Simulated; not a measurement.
LiCu2P2:

```
Cu P Li
1.0
    -1.94350    1.94350    4.77500
     1.94350   -1.94350    4.77500
     1.94350    1.94350   -4.77500
Cu P Li
2 2 1
Direct
  0.25000 0.75000 0.50000
  0.75000 0.25000 0.50000
  0.61200 0.61200 0.00000
  0.38800 0.38800 0.00000
  0.00000 0.00000 0.00000
```

Base run:

```yaml
Program: an electronic-structure code
Functional: r2SCAN
Potentials_or_basis: built-in PAW
Cutoff: "500 eV (not typed: the program's choice for these potentials)"
k_mesh: 10 × 10 × 10
Occupations: fermi-dirac, width 0.05 eV
Spin: no spin polarisation
Hubbard_terms: Cu d U = 4 eV
```

Its results: band gap on the k mesh none (metal or under the smearing width); pressure -0.9 GPa; largest force 0.142 eV/Å.

The run is repeated on the same cell with these changes: hubbard terms from Cu d U = 4 eV to none; hubbard projectors from ortho-atomic (the default) to none. What comes out?

Band gap on the k mesh none (metal or under the smearing width); pressure -2.1 GPa; largest force 0.290 eV/Å.

Caveats: the PAW data sets come from PBE, with cores solved anew for the run's functional, which leaves a small shift of forces and pressure; U without spin polarisation on a metal has little footing (some runs); the U is typed as a test and isn't derived for this compound (some runs).

Wall times with 5 atoms in the input: r2SCAN band structure, 18 s; r2SCAN+U band structure, 23 s. They ran on 2 threads of Intel Xeon 6975P-C (Granite Rapids). Launch command: `dft run input.yaml --threads 2 --pin off --max-ram 5632MiB --backend cpu --events-out ev --progress --plain --runs-dir out`. Each time covers all that its run computed. The hosts were shared with other jobs. The program was a development build.
